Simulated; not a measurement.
Level of theory: DFT PBEsol, scalar-relativistic, plane waves, PAW. Settings: cutoff 420 eV, Γ-centred meshes no coarser than 0.19 Å⁻¹ for metals and 0.3 Å⁻¹ for insulators (2π included), Gaussian smearing.

Temperature and zero-point effects are left out. The comparison covers the computed candidates alone. For metals, differences of a few meV/atom aren't resolved. No run is spin-polarised.

17 distinct structures were compared, and only named types are asked about.

(1) Which is lower for Ba, the beta-tungsten (A15) or the hcp structure, and by how much?

(2) Which is lower for Ba, the beta-tungsten (A15) or the beta-tin structure, and by how much?

(3) Which is lower for Ba, the beta-tin or the simple hexagonal structure, and by how much?

## Answers

(1) The hcp structure, by 36 meV/atom. It takes 57.8 Å³/atom against 59.0.

(2) The beta-tungsten (A15) structure, by 108 meV/atom. It takes 59.0 Å³/atom against 54.2.

(3) The beta-tin structure, by 14 meV/atom. It takes 54.2 Å³/atom against 56.5.

Timing: 28 of the runs behind this (PBEsol cell relaxation) took 2.4 s to 4.2 min of wall time each (median 15 s), on 1 to 4 threads of Arm Neoverse V1 or Intel Xeon Platinum 8488C (Sapphire Rapids), where recorded. Some hosts were shared with other jobs. The program was a development build.
